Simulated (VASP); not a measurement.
LuTe, 2 atoms in the cell. It takes space group Fm-3m (No. 225, cubic). The conventional cell has a = 5.961 Å, b = 5.961 Å, c = 5.961 Å, α = 90.00°, β = 90.00°, γ = 90.00°. Lu (site symmetry m-3m) is surrounded by 6 Te at 2.98 Å. Te (site symmetry m-3m) has 6 Lu at 2.98 Å as nearest neighbours. 

- Program: VASP 6.6.1
- Task: electric field gradients
- Functional: vdW-DF2
- Potentials or basis: VASP PAW PBE potentials, release 64 (Lu_3, Te), 4f in core
- Cutoff: 600 eV
- k mesh: 8 × 8 × 8
- Occupations: tetrahedron
- Spin: no spin polarisation
- Further INCAR settings: ALGO = Fast; EDIFF = 1e-05

Potentials or basis: VASP PAW PBE potentials, release 64 (Lu_3, Te), 4f in core.

Run with:

```bash
$ cat potpaw_PBE.64/Lu_3/POTCAR potpaw_PBE.64/Te/POTCAR > POTCAR
$ mpirun -np 1 vasp_std > vasp.out
```

Hardware: 1 thread of Intel(R) Xeon(R) Platinum 8488C (Sapphire Rapids) (shared host).

Problem. How long does it take, and how much memory?

Solution. Wall time 2.7 min on 1 thread of Intel(R) Xeon(R) Platinum 8488C (Sapphire Rapids) (shared host), peak memory 0.47 GiB. Counts: scf iterations 22, k points 29.
